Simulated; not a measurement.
LiTaSe2 under changes of volume

One of the cells (18.627 Å³/atom); the others are scaled copies at fixed shape and fractional positions:

```
CELL_PARAMETERS angstrom
3.54734 0.00000 0.00000
-1.77367 3.07208 0.00000
0.00000 0.00000 6.83720
ATOMIC_POSITIONS crystal
Ta 0.00000 0.00000 0.00000
Se 0.66667 0.33333 0.75482
Se 0.33333 0.66667 0.24518
Li 0.00000 0.00000 0.50000
```

The cell comes from a database or a generator and needn't be the stable form of this composition.

- Program: an electronic-structure code
- Functional: PBE
- Potentials or basis: built-in PAW
- Cutoff: 420 eV (not typed: the program's choice for these potentials)
- k mesh: 9 × 9 × 4
- Occupations: fermi-dirac, width 0.05 eV
- Spin: no spin polarisation

| volume (Å³/atom) | energy over the lowest point (meV/atom) | pressure (GPa) | largest force (eV/Å) |
| --- | --- | --- | --- |
| 17.510 | 15.88 | 5.9 | 0.611 |
| 17.882 | ? | ? | ? |
| 18.255 | 0.16 | 1.1 | 0.152 |
| 18.627 | 0.00 | -0.9 | 0.050 |
| 19.000 | 4.27 | -2.7 | 0.237 |
| 19.373 | 12.50 | -4.3 | 0.409 |
| 19.745 | 24.30 | -5.7 | 0.567 |

Problem. What does the run at 17.882 Å³/atom give?

Solution. Energy over the lowest point 5.27 meV/atom; pressure 3.4 GPa; largest force 0.372 eV/Å.

Worked out: A Birch-Murnaghan fit of order 3 (a polynomial in V^(-2/3)) to the other rows has its minimum at 18.45 Å³/atom with B0 = V·E''(V) = 99 GPa and B' = 4.4 at fixed shape and positions, which overstates the stiffness. It gives 5.28 meV/atom at 17.882 Å³/atom, against the run's 5.27, and -dE/dV = 3.3 GPa, against 3.4.

Energies are extrapolated to zero smearing.

Timing: 7 timed runs behind this (PBE single point; inputs of 4 atoms) needed 1.9 to 2.7 s of wall time each (median 2.5 s), on 2 threads of Intel Xeon at 2.8 GHz (Skylake/Cascade Lake). Launch command: `dft run input.yaml --threads 2 --pin off --max-ram 5120MiB --backend cpu --events-out ev --progress --plain --runs-dir out`. The hosts were shared with other jobs. The program was a development build.
